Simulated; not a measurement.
Which functional gives which lattice for Th₂HN₃?

Starting cell:

```xyz
6
Lattice="4.0208 0.0000 0.0000 -2.0104 3.4821 0.0000 0.0000 0.0000 6.1726" Properties=species:S:1:pos:R:3 pbc="T T T"
H     0.0000    0.0000    5.2472
N     2.0104    1.1607    4.0042
N     0.0000    2.3214    2.1907
N     0.0000    0.0000    0.1092
Th    2.0104    1.1607    1.5460
Th    0.0000    2.3214    4.4946
```

Plane waves and PAW, scalar-relativistic (no spin–orbit coupling), 6×6×4 k-mesh. No spin polarisation. In the setting of the table the starting cell (space group P3m1) has 4.021 × 4.021 × 6.173 Å, angles 90.0 / 90.0 / 120.0°. Each functional was followed to zero pressure with shape and atoms relaxed, then fitted over four more volumes from -2 to +6 % of it.

Task: What cell, stiffness and gap does each give?

Result: 
```json
{"functional": "r2SCAN + rVV10", "V0 (Å³/atom)": "14.13", "cell": "4.014 × 4.014 × 6.074 Å, angles 90.0 / 90.0 / 120.0°", "B0 (GPa)": "112", "B′ from the pressures": "–", "gap on the mesh": "1.78 eV", "cutoff (eV)": "500"}
{"functional": "r2SCAN + D4", "V0 (Å³/atom)": "14.17", "cell": "4.011 × 4.011 × 6.103 Å, angles 90.0 / 90.0 / 120.0°", "B0 (GPa)": "111", "B′ from the pressures": "–", "gap on the mesh": "1.81 eV", "cutoff (eV)": "500"}
```

B′ is left blank where a third-order fit to these five points leaves it in doubt. Of 3 runs of this kind 1 is left out: 1 is in doubt (a loose fit, a gap or moment that comes and goes along the fit, no cell at zero pressure, a state that may not be the lowest or a known fault).

Caveats: gaps at these levels are rough, and mostly too small; pairwise dispersion coefficients are little tested past Rn (r2SCAN + D4); the starting cell was relaxed in this study with PBE, without a dispersion term; the structure was taken from the Materials Project database, whose cells are computed, and wasn't matched to a measured crystal.

Points behind the fit for r2SCAN + D4:

```
V (Å³/atom)  E − Emin (meV/atom)  P (GPa)
     13.890                 2.01     2.32
     14.174                 0.00    -0.01
     14.457                 1.89    -2.08
     14.741                 7.20    -3.88
     15.024                15.42    -5.37
```

The two functionals describe nearly the same solid, and their small volume difference comes from the c axis, 6.074 against 6.103 Å, while a shifts slightly the other way. The starting geometry has hydrogen bound to one nitrogen, so the compound is best read as a thorium(IV) nitride imide, Th₂N₂(NH), not a hydride. This balances the charges and leaves thorium formally without 5f or 6d electrons, in keeping with the gap, which probably separates mainly N 2p states from empty Th 6d and 5f states.

The imide nitrogen carries less negative charge than a nitride and shares its electrons with the proton, so it binds thorium more weakly. These softer contacts link the Th–N slabs along c, which suggests why that axis responds most to the functional. Both runs also shorten c relative to the PBE cell, through the dispersion term, the change of the underlying functional, or both. Whether the parallel alignment of the N–H bonds is preferred over other orientations remains open.

Time and hardware: 12 of the runs behind this (inputs of 6 atoms) took 12 to 29 s of wall time each (median 21 s), on 8 threads of Arm Neoverse V1. Launch command: `dft run input.yaml --threads 8 --pin off --max-ram 12288MiB --backend cpu --events-out ev --progress --plain --runs-dir out`. The hosts were shared, so the times are rough. The program was a development build.
